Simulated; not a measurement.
## NaNiO2 under changes of volume

One of the cells (9.977 Å³/atom); the others are scaled copies at fixed shape and fractional positions:

```
Ni Na O
1.0
     2.66500   -1.43000    0.00000
     2.66500    1.43000    0.00000
    -1.95766    0.00000    5.23600
Ni Na O
1 1 2
Direct
  0.00000 0.00000 0.00000
  0.50000 0.50000 0.50000
  0.72200 0.72200 0.20500
  0.27800 0.27800 0.79500
```

```yaml
Program: an electronic-structure code
Functional: PBEsol
Potentials_or_basis: all-electron LAPW, scalar-relativistic
Cutoff: 437 eV (chosen from the basis error)
Basis_error_allowed: 0.001 eV/atom
k_mesh: 11 × 11 × 5
Occupations: fermi-dirac, width 0.05 eV
Spin: collinear spin, ferromagnetic start
Starting_moments: "[1.0, 0.0, 0.0, 0.0] μB"
```

```tsv
volume (Å³/atom)	energy over the lowest point (meV/atom)	pressure (GPa)	largest force (eV/Å)
9.378	1.06	2.7	0.876
9.578	0.00	-0.9	1.009
9.778	3.10	-4.0	1.129
9.977	9.90	-6.8	1.238
10.177	?	?	?
10.376	32.97	-11.5	1.423
10.576	48.55	-13.4	1.503
```

**Question.** What does the run at 10.177 Å³/atom give?

**Answer.** Energy over the lowest point 19.97 meV/atom; pressure -9.3 GPa; largest force 1.335 eV/Å.

Worked out: A Birch-Murnaghan fit of order 3 (a polynomial in V^(-2/3)) to the other rows has its minimum at 9.53 Å³/atom with B0 = V·E''(V) = 165 GPa and B' = 4.8 at fixed shape and positions, which overstates the stiffness. It gives 20.01 meV/atom at 10.177 Å³/atom, against the run's 19.97, and -dE/dV = -9.3 GPa, against -9.3.

Energies are extrapolated to zero smearing.

Caveats: a cell with one magnetic atom can't hold antiferromagnetic order, which such compounds often take; forces of over 1 eV/Å show positions far from the minimum, so gaps and moduli don't describe the material at rest (some runs).

Timing: 7 timed runs behind this (PBEsol single point; inputs of 4 atoms) took 75 to 90 s of wall time each (median 78 s), on 4 threads of Intel Xeon Platinum 8259CL (Skylake/Cascade Lake). Launch command: `dft run input.yaml --threads 4 --pin off --max-ram 12288MiB --backend cpu --events-out ev --progress --plain --runs-dir out`. The hosts were shared, and the program was a development build.
